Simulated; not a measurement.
## LaI, settings compared

Input:

```yaml
crystal:
  lattice:
    - [3.94364531, 0.0, 0.0]
    - [-1.97182266, 3.41530002, 0.0]
    - [0.0, 0.0, 9.7477052]
  atoms:
    - { symbol: I, position: [0.3333, 0.6667, 0.25] }
    - { symbol: I, position: [0.6666, 0.3333, 0.75] }
    - { symbol: La, position: [0.0, 0.0, 0.0] }
    - { symbol: La, position: [0.0, 0.0, 0.5] }
  symmetry: { tolerance: 0.0003 }
kpoints:
  mp_grid: { grid: [5, 5, 2], shift: [0, 0, 0] }
magnetization:
  spin_polarized: false
scf:
  occupations: { method: fermi_dirac }
hamiltonian:
  pseudopotentials: { kind: paw }
  xc: r2scan
basis:
  ecutwfc: 500
output:
  forces: true
  stress: true
  eigenvalues: true
  write_density: true
  write_potential: true
  elf: true
  volumetric_format: npy
```

Run with:

```bash
dft run input.yaml --threads 1 --pin off --max-ram 2560MiB --backend cpu --events-out ev --progress --plain --runs-dir out
```

Origin of the cell: a database entry, scaled a little.

The smearing width isn't typed, so it takes its default of 0.1 eV.

Output of this run (shortened):

```
Warning: the atoms were moved onto the symmetric positions of the space group found under crystal.symmetry.tolerance 3.0e-4 (fractional; no operation is sought that the atoms, as they stand i […]
Pseudopotentials: kind: paw
Pseudopotential: I, paw, valence charge 17, recommended cutoff 500 eV (meta_gga), I.paw
Pseudopotential: La, paw, valence charge 11, recommended cutoff 500 eV (meta_gga), La.paw
Functional definition: r2SCAN
  exchange = r2scan_x(k0 = k0, k1 = k1, a1 = a1)
  correlation = r2scan_c
Crystal: 4 atoms, lattice volume = 131.289 Å³
Basis set: ecut = 500 eV, 3305 PW (Γ), exchange–correlation on 120×120×288 points (64 copies of the dense FFT grid, shifted against one another)
Bands: 34, of which v1, the nominal top of the filled ones, is band 28 counted from 1 (27 counted from 0)
Symmetry: 24 space group operations
[… 8 lines left out …]
Initial density: superposition of atomic densities (neutral atoms: chi_scale 0, normalization atom), corrected by the library's trained network
Functional: x = r2scan, c = r2scan; τ floored in thin density (d = 2e-4 eV/Å³)
SCF iter   1: F=—  HF=-27590.267713 eV  Δρ=7.58e-3  dr2=1.15e-1  dr2_τ=7.74e-3
SCF iter   2: F=—  HF=-27590.388461 eV  Δρ=4.14e-3  dr2=3.90e-2  dr2_τ=7.00e-4
SCF iter   3: F=—  HF=-27590.380611 eV  Δρ=8.36e-4  dr2=1.61e-3  dr2_τ=5.67e-5
SCF iter   4: F=—  HF=-27590.380888 eV  Δρ=2.57e-4  dr2=1.51e-4  dr2_τ=2.39e-6
SCF iter   5: F=—  HF=-27590.380924 eV  Δρ=8.30e-5  dr2=1.65e-5  dr2_τ=1.52e-7
SCF iter   6: F=—  HF=-27590.380933 eV  Δρ=3.09e-5  dr2=2.47e-6  dr2_τ=1.65e-8
SCF iter   7: F=—  HF=-27590.380934 eV  Δρ=1.26e-5  dr2=3.23e-7  dr2_τ=3.25e-9
SCF iter   8: F=-27590.380934 eV  HF=-27590.380934 eV  Δρ=2.93e-6  dr2=1.80e-8  dr2_τ=2.19e-10
SCF 1 converged in 8 iterations: F = -27590.380934 eV  dr2 = 1.80e-8
SCF converged after 8 iterations
Free energy (F): -27590.380934 eV
Harris-Foulkes:  -27590.380934 eV  (|F-HF|=2.06e-9)
Internal energy: -27590.287501 eV  (E = F + TS)
E sigma→0 (E₀):  -27590.334217 eV
Entropy (-TS):   -0.093433 eV (-23.358 meV/atom)
Fermi energy:    12.165176 eV
--- Per-component energies (eV) ---
  E_band       = -758.941524
  E_kinetic    = 765.762836
  E_local      = -4263.739226  (includes V_loc(G=0)·N_el)
  E_nonlocal   = 7.051709
  E_hartree    = 2142.033211
  E_xc         = -507.818663
  E_vxc        = -601.693519  (∫ρ·V_xc dr)
  E_paw        = -20553.724475  (= ΣΔE_a)
  E_vpaw       = -982.491611  (= ΣTr[D̂ρ^β])
  E_aug_tail   = -0.000058  (compensation charges beyond the density's cutoff)
  E_vtau       = 32.102720  (kinetic-family band-sum trace: ∫τ·v_τ [+ j·A + Jᵃ·Aᵃ] dr)
  E_ewald      = -5180.135966
  E_core_change = 0.283131  (= ΣΔE_core)
  E_smearing   = -0.093433  (= −TS)
  Σ components = -27590.380934   (vs F -27590.380934, Δ=0.00e0)
--- Forces (eV/Å), atoms counted from 1 ---
  atom   1  I      0.000000    -0.000000     0.000000
  atom   2  I     -0.000000     0.000000    -0.000000
  atom   3  La     0.000000     0.000000     0.000000
  atom   4  La    -0.000000    -0.000000    -0.000000
  max |Σ_I F_I| component: 4.63e-18 eV/Å
--- Stress (GPa, compression-positive) ---
        1.704920      -0.000000       0.000000
        0.000000       1.704920       0.000000
        0.000000       0.000000       0.251480
  P = ⅓ Tr σ = 1.2204 GPa (12.204 kbar)
```

The same input was run again with these changes:

1. `scf.mixing.algorithm` default → anderson; `scf.mixing.beta` default → 0.7; `scf.mixing.ndim` default → 2
2. `scf.algorithm` default → density_mixing; `kpoints.mp_grid.grid` [5, 5, 2] → [2, 2, 1]
3. `basis.ecutrho_ratio` default → 1; `scf.max_iter` default → 50

```csv
run,end,SCF iterations,P (GPa),max force component (eV/Å),moment (μB),ΔE(σ→0) (meV/atom)
base,converged,8,1.22,0.000,–,0
1,converged,9,1.22,0.000,–,0.00
2,converged,7,0.12,0.000,–,-326.29
3,converged,8,3.09,0.000,–,-92.35
```

Energies are compared only where functional, datasets, charge and starting cell are the same.

Not properties of the system: run 2 (too coarse or loose: `kpoints.mp_grid.grid` = [2, 2, 1]), run 3 (a density cutoff below four times the waves').

Caveats of the base run: no spin-orbit coupling, though heavy elements are present; the k mesh is coarse if the cell is a metal.

Run 3: the cutoff lies below the datasets' advice.

The base run ran for 12 s on 1 thread of Arm Neoverse V1, on a shared host, peak memory 0.67 GiB, from the program's own first density.
